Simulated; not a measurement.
**Two states of SrCuO2**

```xyz
8
Lattice="1.7906 8.1807 0.0000 1.7906 -8.1807 0.0000 0.0000 0.0000 -3.8941" Properties=species:S:1:pos:R:3 pbc="T T T"
O     1.7906    7.2317   -2.9206
O     1.7906   -7.2317   -0.9735
O     1.7906   -5.2193   -2.9206
O     1.7906    5.2193   -0.9735
Cu    1.7906   -7.1663   -2.9206
Cu    1.7906    7.1663   -0.9735
Sr    1.7906   -2.9450   -2.9206
Sr    1.7906    2.9450   -0.9735
```

Single point with r2SCAN, with U_eff = 3.19 eV on Cu d (all-electron-ortho-atomic projectors). Cutoff 500 eV, PAW datasets, 5×5×5 Γ-centred k mesh, fermi-dirac filling (width 0.1 eV).

State A: Cu5 up, Cu6 down (collinear spin). State B: Cu5 up, Cu6 up (collinear spin).

Q: Compare the two self-consistent states.

A: State B is lower by 3.8 meV an atom at zero smearing.

| state | free energy (meV/atom) | largest moment in a small sphere (μB) | net moment (μB/cell) | gap on mesh (eV) | pressure (GPa) | largest force (eV/Å) |
| --- | --- | --- | --- | --- | --- | --- |
| A | 3.7 | 0.68 | 0.00 | 0.57 | 1.3 | 2.47 |
| B | 0.0 | 0.67 | 1.97 | 0.41 | 1.3 | 2.47 |

Origin: a database entry at a rescaled volume. Caveats: forces this large suggest misplaced atoms in the database entry; atoms or cell far from equilibrium; an odd or shifted mesh can miss the band edges, so this level's true gap may be smaller.

Timing: of two timed runs behind this (inputs of 8 atoms), the shorter took 3.4 min of wall time and the longer 4.2 min, on one thread (processor not recorded). The program was a development build.
